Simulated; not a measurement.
MgRh: a scan of SCF settings

The cell (2 atoms) is MgRh as a measured crystal structure (space group Pm-3m). Source: COD entry 1539836; it may be a high-temperature, high-pressure or metastable form.

```
CELL_PARAMETERS angstrom
3.09920 0.00000 0.00000
0.00000 3.09920 0.00000
0.00000 0.00000 3.09920
ATOMIC_POSITIONS crystal
Rh 0.50000 0.50000 0.50000
Mg 0.00000 0.00000 0.00000
```

Atoms are numbered from 1 in the order listed.

Computed with an electronic-structure code, DFT, PBE, PAW, plane waves, scalar-relativistic.

```json
{
  "Plane-wave cutoff": "420 eV",
  "k-point mesh": "8×8×8 (Γ-centred)",
  "Occupations": "Fermi–Dirac smearing, 0.1 eV",
  "Valence electrons": "27",
  "Spin": "off"
}
```

The starting density is a sum of atomic densities corrected by a trained network, so it is already close to self-consistency.

The run was started with:
```sh
dft run input.yaml --threads 2 --pin off --max-ram 5120MiB --backend cpu --events-out ev --progress --plain --runs-dir out
```

Machine: 2 threads of Arm Neoverse V1, with other jobs on the host.

Each row changes the named settings. The search for lower states is off throughout, and rows that name a mixer don't switch to direct minimisation unless they say so. “A, then B” is a new run with the settings A changed by B. Counts include iterations that the program adds to test a close or to solve more bands, and some failed runs stop two short of their limit.

| settings | iteration limit | outcome | wall time (s) | result against the default run |
| --- | --- | --- | --- | --- |
| default SCF settings | default | converged in 6 iterations | 0.95 | reference |
| Fermi–Dirac width 0.003 eV, no switch to direct minimisation | 100 | converged in 6 iterations | 0.72 | free energy shifted by +16.4 meV/atom, zero-width estimate shifted by +2.9 meV/atom, pressure 2.8 GPa against 3.0 |
| cutoff 350 eV | 100 | converged in 6 iterations | 0.59 | free energy shifted by +5.6 meV/atom |
| Broyden, β 0.5, preconditioner LDOS | 100 | converged in 5 iterations | 0.67 | the same free energy |
| Broyden, β 0.5, preconditioner Kerker | 100 | converged in 7 iterations | 0.79 | the same free energy |
| cutoff 120 eV | 100 | converged in 9 iterations | 0.43 | free energy shifted by +94287 meV/atom, so these numbers say nothing of the material, pressure -80.6 GPa against 3.0 |
| linear mixing, β 1.0, Kerker | 100 | not converged after 100 iterations | 5.3 | diverges |
| linear mixing, β 1.0, Kerker, then β lowered to 0.25 | 100 | converged in 31 iterations | 1.5 | the same free energy |
| linear mixing, β 1.0, Kerker, then mixing history raised to 8 | 100 | converged in 5 iterations | 0.67 | the same free energy |
| linear mixing, β 1.0, Kerker, then preconditioner removed | 100 | not converged after 100 iterations | 72 | cycles |
| linear mixing, β 1.0, Kerker, then a switch to direct minimisation allowed after 20 iterations, with a limit of 100 | 100 | converged in 24 iterations | 2.7 | the same free energy |
| Broyden, β 0.5, preconditioner Resta | 100 | converged in 6 iterations | 0.71 | the same free energy, Resta's filter was dropped, as the levels read as a metal's, so the mixing went unfiltered |
| Broyden, β 0.3, history 16, no preconditioner | 100 | converged in 6 iterations | 0.75 | the same free energy |
| linear mixing, β 0.5, no preconditioner | 100 | not converged after 100 iterations | 9.9 | cycles |
| linear mixing, β 0.5, no preconditioner, then mixing history raised to 8 | 100 | converged in 6 iterations | 0.7 | the same free energy |
| linear mixing, β 0.5, no preconditioner, then Kerker preconditioner added | 100 | converged in 15 iterations | 0.99 | the same free energy |
| linear mixing, β 0.5, no preconditioner, then β lowered to 0.125 | 100 | converged in 29 iterations | 1.5 | the same free energy |
| linear mixing, β 0.5, no preconditioner, then a switch to direct minimisation allowed after 20 iterations, with a limit of 100 | 100 | converged in 25 iterations | 4.2 | the same free energy |
| direct minimisation | 150 | converged in 5 iterations | 1.9 | the same free energy |

With the default settings (MSR1 mixing, preconditioner none) the run converges, with no gap on the k-mesh. At the default threshold and band count the same state takes 5 iterations at best (“Broyden, β 0.5, preconditioner LDOS”) and 31 at worst (“linear mixing, β 1.0, Kerker, then β lowered to 0.25”). 3 of 19 runs gave no result.
